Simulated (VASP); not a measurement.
# TaN (P6_3mc) in VASP: notebook

Runs on TaN. Level: HSE06. Tasks: single point.

Everything below comes from runs of VASP 6.6.1. Logs are shortened: lines on timing, memory, paths and dates and some standing lists are left out, and cuts for length are marked.

**1. The crystal as given**

It takes space group P6_3mc (No. 186, hexagonal). The conventional cell has a = 3.050 Å, b = 3.050 Å, c = 4.940 Å, α = 90.00°, β = 90.00°, γ = 120.00°. Ta (site symmetry 3m) is surrounded by 4 N at 1.85 to 1.90 Å. N (site symmetry 3m) is surrounded by 4 Ta at 1.85 to 1.90 Å.

**2. Single point, HSE06, collinear spin, antiferromagnetic start**

The input, POSCAR:

```
TaN
1.0
    3.0500020400      0.0000000000      0.0000000000
   -1.5250010200      2.6413792500      0.0000000000
    0.0000000000      0.0000000000      4.9400015300
Ta N
2 2
Direct
    0.3333333333      0.6666666667      0.0000000000
    0.6666666667      0.3333333333      0.5000000000
    0.3333333333      0.6666666667      0.3850000000
    0.6666666667      0.3333333333      0.8850000000
```

The input, INCAR.step1:

```
PREC     = Accurate       # precision mode
ENCUT    = 450            # plane-wave cutoff, eV
EDIFF    = 1E-5           # SCF threshold, eV
ISMEAR   = 0              # smearing method
SIGMA    = 0.05           # smearing width, eV
LREAL    = F              # projectors in reciprocal space
LASPH    = T              # aspherical terms in the spheres
NELM     = 100            # most SCF steps
ALGO     = Normal         # electronic algorithm
ISIF     = 2              # what is computed and relaxed
LWAVE    = T              # write WAVECAR
LCHARG   = F              # write CHGCAR
ISPIN    = 2              # spin polarisation
MAGMOM   = 0.5 -0.5 0 0   # initial moments
LORBIT   = 11             # projections on sites
LMAXMIX  = 4              # l up to which the mixer works
GGA      = PE             # functional
```

The input, INCAR.step2:

```
PREC     = Accurate       # precision mode
ENCUT    = 450            # plane-wave cutoff, eV
EDIFF    = 1E-7           # SCF threshold, eV
ISMEAR   = 0              # smearing method
SIGMA    = 0.05           # smearing width, eV
LREAL    = F              # projectors in reciprocal space
LASPH    = T              # aspherical terms in the spheres
NELM     = 100            # most SCF steps
ALGO     = Normal         # electronic algorithm
ISIF     = 2              # what is computed and relaxed
LWAVE    = F              # write WAVECAR
LCHARG   = F              # write CHGCAR
ISPIN    = 2              # spin polarisation
MAGMOM   = 0.5 -0.5 0 0   # initial moments
LORBIT   = 11             # projections on sites
LMAXMIX  = 4              # l up to which the mixer works
GGA      = PE             # functional
LHFCALC  = T              # exact exchange
HFSCREEN = 0.2            # screening, 1/A
PRECFOCK = Fast         
ISTART   = 1
```

The input, KPOINTS:

```
Automatic mesh
0
Gamma
  5 5 3
```

Potentials or basis: VASP PAW PBE potentials, release 64 (Ta_pv, N).

Launch:

```
$ cat potpaw_PBE.64/Ta_pv/POTCAR potpaw_PBE.64/N/POTCAR > POTCAR
$ cp INCAR.step1 INCAR
$ mpirun -np 1 vasp_std > vasp.out
$ cp INCAR.step2 INCAR
$ mpirun -np 1 vasp_std > vasp.out
```

OUTCAR:

```text
PREC = Accurate
   ENCUT = 450
   EDIFF = 1E-7
   ISMEAR = 0
   LREAL = F
   LASPH = T
   NELM = 100
   ISIF = 2
   ISPIN = 2
   LORBIT = 11
   GGA = PE
   LHFCALC = T
   HFSCREEN = 0.2
   PRECFOCK = Fast
   ISTART = 1

 ion  position               nearest neighbor table
   1  0.333  0.667  0.000-   4 1.85   4 1.85   4 1.85   3 1.90   2 3.03   2 3.03   2 3.03   2 3.03
                             2 3.03   2 3.03
   2  0.667  0.333  0.500-   3 1.85   3 1.85   3 1.85   4 1.90   1 3.03   1 3.03   1 3.03   1 3.03
                             1 3.03   1 3.03
   3  0.333  0.667  0.385-   2 1.85   2 1.85   2 1.85   1 1.90
   4  0.667  0.333  0.885-   1 1.85   1 1.85   1 1.85   2 1.90

  LATTYP: Found a hexagonal cell.
 ALAT       =     3.0500020400
 C/A-ratio  =     1.6196715495

  Lattice vectors:

 A1 = (   3.0500020400,   0.0000000000,   0.0000000000)
 A2 = (  -1.5250010200,   2.6413792500,   0.0000000000)
 A3 = (   0.0000000000,   0.0000000000,   4.9400015300)

Analysis of symmetry for initial positions (statically):
=====================================================================
 Subroutine PRICEL returns:
 Original cell was already a primitive cell.

 Routine SETGRP: Setting up the symmetry group for a
 hexagonal supercell.

 Subroutine GETGRP returns: Found 12 space group operations
 (whereof  6 operations were pure point group operations)
 out of a pool of 24 trial point group operations.

The static configuration has the point symmetry C_3v.
 The point group associated with its full space group is C_6v.

Analysis of symmetry for dynamics (positions and initial velocities):
=====================================================================
 Subroutine PRICEL returns:
 Original cell was already a primitive cell.

 Routine SETGRP: Setting up the symmetry group for a
 hexagonal supercell.

 Subroutine GETGRP returns: Found 12 space group operations
 (whereof  6 operations were pure point group operations)
 out of a pool of 24 trial point group operations.

The dynamic configuration has the point symmetry C_3v.
 The point group associated with its full space group is C_6v.

Analysis of structural, dynamic, and magnetic symmetry:
=====================================================================
 Subroutine PRICEL returns:
 Original cell was already a primitive cell.

 Routine SETGRP: Setting up the symmetry group for a
 hexagonal supercell.

 Subroutine GETGRP returns: Found 12 space group operations
 (whereof  6 operations were pure point group operations)
 out of a pool of 24 trial point group operations.

The overall configuration has the point symmetry C_3v.
 The point group associated with its full space group is C_6v.

 Subroutine INISYM returns: Found 12 space group operations
 (whereof  6 operations are pure point group operations),
 and found     1 'primitive' translations

----------------------------------------------------------------------------------------

                                     Primitive cell

  volume of cell :      39.7977

  direct lattice vectors                    reciprocal lattice vectors
     3.050002040  0.000000000  0.000000000     0.327868633  0.189295043  0.000000000
    -1.525001020  2.641379250  0.000000000     0.000000000  0.378590087  0.000000000
     0.000000000  0.000000000  4.940001530     0.000000000  0.000000000  0.202429087

  length of vectors
     3.050002040  3.050002042  4.940001530     0.378590087  0.378590087  0.202429087

  position of ions in fractional coordinates (direct lattice)
     0.333333333  0.666666667  0.000000000
     0.666666667  0.333333333  0.500000000
     0.333333333  0.666666667  0.385000000
     0.666666667  0.333333333  0.885000000

  ion indices of the primitive-cell ions
   primitive index   ion index
                 1           1
                 2           2
                 3           3
                 4           4
[... 34 lines left out ...]
  0.000000  0.000000  0.333333      2.000000
  0.200000  0.000000  0.333333     12.000000
  0.400000  0.000000  0.333333     12.000000
  0.200000  0.200000  0.333333     12.000000
  0.400000  0.200000  0.333333     12.000000
   k-points           NKPTS =     10   k-points in BZ     NKDIM =     75   number of bands    NBANDS=     20
   number of dos      NEDOS =    301   number of ions     NIONS =      4
   total plane-waves  NPLWV =  20736
   dimension x,y,z NGX =    24 NGY =   24 NGZ =   36
   dimension x,y,z NGXF=    48 NGYF=   48 NGZF=   72
   ions per type =               2   2
   NGX,Y,Z   is equivalent  to a cutoff of  13.08, 13.08, 12.12 a.u.
   NGXF,Y,Z  is equivalent  to a cutoff of  26.16, 26.16, 24.23 a.u.
 SYSTEM =  unknown system
   PREC   = accura    normal or accurate (medium, high low for compatibility)
   ISTART =      1    job   : 0-new  1-cont  2-samecut
   ICHARG =      0    charge: 1-file 2-atom 10-const
   ISPIN  =      2    spin polarized calculation?
   LNONCOLLINEAR =      F non collinear calculations
   LSORBIT =      F    spin-orbit coupling
   LASPH  =      T    aspherical Exc in radial PAW
   ENCUT  =  450.0 eV  33.07 Ry    5.75 a.u.   5.28  5.28  8.54*2*pi/ulx,y,z
   NELM   =    100;   NELMIN=  2; NELMDL=  0     # of ELM steps
   EDIFF  = 0.1E-06   stopping-criterion for ELM
   LREAL  =      F    real-space projection
   EDIFFG = 0.1E-05   stopping-criterion for IOM
   NSW    =      0    number of steps for IOM
   IBRION =     -1    ionic relax: 0-MD 1-quasi-New 2-CG
   NFREE  =      0    steps in history (QN), initial steepest desc. (CG)
   ISIF   =      2    stress and relaxation
   ISYM   =      3    0-nonsym 1-usesym 2-fastsym
   POTIM  = 0.5000    time-step for ionic-motion
   TEBEG  =    0.0;   TEEND  =   0.0 temperature during run
   PSTRESS=    0.0 pullay stress
   NELECT =      32.0000    total number of electrons
   NUPDOWN=      -1.0000    fix difference up-down
   EMIN   =  10.00;   EMAX   =-10.00  energy-range for DOS
   EFERMI =   0.00;   METHOD = LEGACY
   ISMEAR =     0;   SIGMA  =   0.05  broadening in eV -4-tet -1-fermi 0-gaus
   EFERMI_NEDOS =   21; number of points for ismear=-14 and -15
   IALGO  =     38    algorithm
   IMIX   =      1    mixing-type and parameters
     AMIX     =   0.40;   BMIX     =  1.00
     AMIX_MAG =   1.60;   BMIX_MAG =  1.00
  volume/ion in A,a.u.               =       9.95        67.14
  Fermi-wavevector in a.u.,A,eV,Ry     =   1.522318  2.876765 31.530867  2.317453
  Thomas-Fermi vector in A             =   2.630914
   LORBIT       =     11    0 simple, 1 ext, 2 COOP (PROOUT), +10 PAW based schemes
   GGA     = PE    functional components
   LHFCALC =     T    Hartree Fock is set to
   PRECFOCK=fast      Normal, Fast or Accurate (Low or Medium for compatibility)
   ENCUT4O =  -1.0   cutoff for four orbital integrals eV
   NKREDX  =     1    reduce k-point grid by
   NKREDY  =     1    reduce k-point grid by
   NKREDZ  =     1    reduce k-point grid by
   AEXX    =    0.2500 exact exchange contribution
   HFSCREEN=    0.2000 screening length (either q_TF or 0.3 A-1)
   HFSCREENC=   0.2000 screening length for correlation (either q_TF or 0.3 A-1)
   ENCUTFOCK=  -1.0 apply spherical cutoff to Coloumb kernel
   IVDW    =     0    specifies the selected vdW correction
   LEPSILON=     F    determine dielectric tensor
   LRPA    =     F    only Hartree local field effects (RPA)
 spin polarized calculation
 Gauss-broadening in eV      SIGMA  =   0.05
  energy-cutoff  :      450.00
  volume of cell :       39.80
 maximum number of plane-waves:       874
 NGX is ok and might be reduce to    24
  NGX = 12; NGY = 12; NGZ = 20

 number of electron      32.0000005 magnetization       0.0000000

 Free energy of the ion-electron system (eV)
  ---------------------------------------------------
  ext. energy  EPLUGINS =         0.00000000
  ---------------------------------------------------
  free energy    TOTEN  =       -45.60635191 eV

  energy without entropy =      -45.60412880  energy(sigma->0) =      -45.60524035

 E-fermi :  10.0011     XC(G=0): -11.0213

 val. band max:        9.9649785434   @ k =   0.4000   0.0000   0.3333
 cond. band min:      10.0721120665   @ k =   0.4000   0.2000   0.0000
 fundamental gap:      0.1071335231
 Fermi energy:        10.0011290599

 spin component 1

 k-point     1 :       0.0000    0.0000    0.0000
  band No.  band energies     occupation
      1     -29.1176      1.00000
      2     -27.8527      1.00000
      3     -27.8527      1.00000
      4     -27.6268      1.00000
      5     -27.6268      1.00000
      6     -27.5710      1.00000
[... 206 lines left out ...]
      6     -27.8804      1.00000
[... 12 lines left out ...]
     19      12.5311      0.00000
     20      13.6031      0.00000
 Fermi energy:        10.0011290599

 spin component 2

 k-point     1 :       0.0000    0.0000    0.0000
  band No.  band energies     occupation
      1     -29.1176      1.00000
      2     -27.8527      1.00000
      3     -27.8527      1.00000
      4     -27.6268      1.00000
      5     -27.6268      1.00000
      6     -27.5710      1.00000
[... 219 lines left out ...]
     19      12.5311      0.00000
     20      13.6031      0.00000

------------------------ aborting loop because EDIFF is reached ----------------------------------------

  FORCE on cell =-STRESS in cart. coord.  units (eV):
  Direction    XX          YY          ZZ          XY          YZ          ZX
  --------------------------------------------------------------------------------------
  -------------------------------------------------------------------------------------
  Total       35.2017311     35.2017311     26.9433805      0.0000000     -0.0000000      0.0000000
  in kB     1417.1526325   1417.1526344   1084.6876398      0.0000000     -0.0000000      0.0000000
  external PRESSURE =    1306.3309689 kB  Pullay stress =       0.0000000 kB

 VOLUME and BASIS-vectors are now :
 -----------------------------------------------------------------------------
  energy-cutoff  :      450.00
  volume of cell :       39.80
      direct lattice vectors                 reciprocal lattice vectors
     3.050002040  0.000000000  0.000000000     0.327868633  0.189295043  0.000000000
    -1.525001020  2.641379250  0.000000000     0.000000000  0.378590087  0.000000000
     0.000000000  0.000000000  4.940001530     0.000000000  0.000000000  0.202429087

 POSITION                                       TOTAL-FORCE (eV/Angst)
 -----------------------------------------------------------------------------------
     -0.00000      1.76092      0.00000        -0.000000      0.000000      2.265867
      1.52500      0.88046      2.47000         0.000000     -0.000000      2.265867
     -0.00000      1.76092      1.90190         0.000000     -0.000000     -2.265867
      1.52500      0.88046      4.37190        -0.000000      0.000000     -2.265867
 -----------------------------------------------------------------------------------
    total drift:                                0.000000     -0.000000      0.005016

  FREE ENERGIE OF THE ION-ELECTRON SYSTEM (eV)
  ---------------------------------------------------
  free  energy   TOTEN  =       -45.6063519059 eV

  energy  without entropy=      -45.6041287961  energy(sigma->0) =      -45.60524035

 total charge

# of ion       s       p       d       tot
------------------------------------------
    1        0.404   6.416   2.985   9.805
    2        0.404   6.416   2.985   9.805
    3        1.310   2.737   0.000   4.047
    4        1.310   2.737   0.000   4.047
--------------------------------------------------
tot          3.429  18.305   5.970  27.704

 magnetization (x)

# of ion       s       p       d       tot
------------------------------------------
    1       -0.000   0.002   0.011   0.013
    2        0.000  -0.002  -0.011  -0.013
    3       -0.000  -0.007   0.000  -0.007
    4        0.000   0.007   0.000   0.007
--------------------------------------------------
tot          0.000   0.000   0.000   0.000
```

Run time: 19 min. Hardware: 1 thread of Intel Xeon 6975P-C (Granite Rapids), shared host; peak memory 0.28 GiB.

Results:

| Quantity | Value |
| --- | --- |
| Free energy | -45.6064 eV |
| Largest force | 2.266 eV/Å |
| Band gap on the k mesh | none (metal or under the smearing width) |
| Net moment | 0.00 μB per cell |
| Valence electrons inside the program's atomic spheres | Ta 9.80; N 4.05 |

Forces on the atoms (eV/Å):
```
Ta   0.000  0.000  2.266
Ta   0.000  0.000  2.266
N    0.000  0.000 -2.266
N    0.000  0.000 -2.266
```

Levels at points of the mesh, in eV from the Fermi level:
Spin up:
```csv
k point,band 13,band 14,band 15,band 16,band 17,band 18,band 19,band 20
"(0.00, 0.00, 0.00)",-9.36,-8.98,-1.25,-1.25,-0.34,2.40,2.95,2.95
```
Spin down:
```csv
k point,band 12,band 13,band 14,band 15,band 16,band 17,band 18,band 19,band 20
"(0.00, 0.00, 0.00)",-9.36,-9.36,-8.98,-1.25,-1.25,-0.34,2.40,2.95,2.95
```

Caveat: the k mesh is coarse (spacing up to 0.48 Å⁻¹), so the values aren't converged, least of all with exact exchange; the cutoff is under 1.25 times the usual one of these potentials, so pressure, stress and relaxed cells hold a basis-set (Pulay) error; the pressure on the cell as given is tens of GPa; the PAW data sets were made with another functional, which shifts forces and pressure a little. Spin-orbit coupling is left out, which matters for the levels of Ta.

**3. Single point, HSE06, collinear spin, ferromagnetic start**

POSCAR is that of step 2.

The input, INCAR.step1:

```
SYSTEM = TaN
PREC = Accurate ; ENCUT = 450
EDIFF = 1E-5 ; ISMEAR = 0
SIGMA = 0.05 ; LREAL = .FALSE.
LASPH = .TRUE. ; NELM = 80
ALGO = Normal ; ISIF = 2
LWAVE = .TRUE. ; ISPIN = 2
MAGMOM = 0.5 0.5 0 0 ; LORBIT = 11
LMAXMIX = 4 ; GGA = PE
```

The input, INCAR.step2:

```
SYSTEM = TaN
PREC = Accurate ; ENCUT = 450
EDIFF = 1E-6 ; ISMEAR = 0
SIGMA = 0.05 ; LREAL = .FALSE.
LASPH = .TRUE. ; NELM = 80
ALGO = Normal ; ISIF = 2
LWAVE = .FALSE. ; LCHARG = .TRUE.
ISPIN = 2 ; MAGMOM = 0.5 0.5 0 0
LORBIT = 11 ; LMAXMIX = 4
GGA = PE ; LHFCALC = .TRUE.
HFSCREEN = 0.2 ; PRECFOCK = Fast
LELF = .TRUE. ; LVHAR = .TRUE.
ISTART = 1
```

The input, KPOINTS:

```
Automatic mesh
0
G
  5 5 3
  0 0 0
```

Potentials or basis: VASP PAW PBE potentials, release 64 (Ta_pv, N).

Launch:

```
$ cat potpaw_PBE.64/Ta_pv/POTCAR potpaw_PBE.64/N/POTCAR > POTCAR
$ cp INCAR.step1 INCAR
$ mpirun -np 1 vasp_std > vasp.out
$ cp INCAR.step2 INCAR
$ mpirun -np 1 vasp_std > vasp.out
```

Run time: 11 min. Hardware: 1 thread of Intel Xeon 6975P-C (Granite Rapids), shared host; peak memory 0.28 GiB.

It converged, with:

| Property | Result |
| --- | --- |
| Free energy | -45.6127 eV |
| Largest force | 2.119 eV/Å |
| Band gap on the k mesh | none (metal or under the smearing width) |
| Net moment | 0.24 μB per cell |
| Site moments | Ta +0.06; N +0.01 μB |
| Valence electrons inside the program's atomic spheres | Ta 9.80; N 4.05 |

Forces in eV/Å, atoms in the order of the input:
```
Ta   0.000  0.000  2.119
Ta   0.000  0.000  2.119
N    0.000  0.000 -2.119
N    0.000  0.000 -2.119
```

Levels at points of the mesh, in eV from the Fermi level:
Spin up:
```
           k point  band 13  band 14  band 15  band 16  band 17  band 18  band 19  band 20
(0.00, 0.00, 0.00)    -9.33    -8.98    -1.14    -1.14    -0.38     2.39     2.97     2.97
```
Spin down:
```
           k point  band 14  band 15  band 16  band 17  band 18  band 19
(0.00, 0.00, 0.00)    -8.89    -1.08    -1.08    -0.19     2.49     3.03
```

Caveat: the k mesh is coarse (spacing up to 0.48 Å⁻¹), so the values aren't converged, least of all with exact exchange; the cutoff is under 1.25 times the usual one of these potentials, so pressure, stress and relaxed cells hold a basis-set (Pulay) error; the pressure on the cell as given is tens of GPa; the PAW data sets were made with another functional, which shifts forces and pressure a little.
